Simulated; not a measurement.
Straining ZrGeSe

Method: DFT r2SCAN, scalar-relativistic, plane waves, PAW. Settings: 500 eV cutoff, 10×10×4 k-mesh, Gaussian smearing of 0.10 eV, no spin polarisation.

Starting point, cell and atoms relaxed:

```xyz
6
Lattice="3.7186 0.0000 0.0000 0.0000 3.7186 0.0000 0.0000 0.0000 8.3750" Properties=species:S:1:pos:R:3 pbc="T T T"
Zr    0.0000    1.8593    2.1840
Zr    1.8593    0.0000    6.1910
Ge    0.0000    0.0000    0.0000
Ge    1.8593    1.8593    0.0000
Se    0.0000    1.8593    5.2164
Se    1.8593    0.0000    3.1586
```

Deformation: c alone is stretched, the rest of the cell is held and the atoms relax, all within the symmetry that the strain leaves. Energies are extrapolated to zero smearing. Stress is positive in compression, on the Cartesian axes of the cell above.

Strains computed: -4.5, -3.0, -1.5, +1.5, +3.0, +4.5 %.

**Question.** At which strain does the energy stand 5.9 meV/atom over the relaxed crystal with σxx = -2.16, σyy = -2.16, σzz = -2.93 GPa?

**Answer.** +3.0 %.

Wall times with 6 atoms in the input, where recorded: r2SCAN single point, 1.7 min; r2SCAN relaxation (6 runs), 85 s to 8.6 min each. They ran on one thread of Arm Neoverse N1 or Intel Xeon 6975P-C (Granite Rapids). This isn't a like-for-like benchmark. The hosts were shared, and the program was a development build.
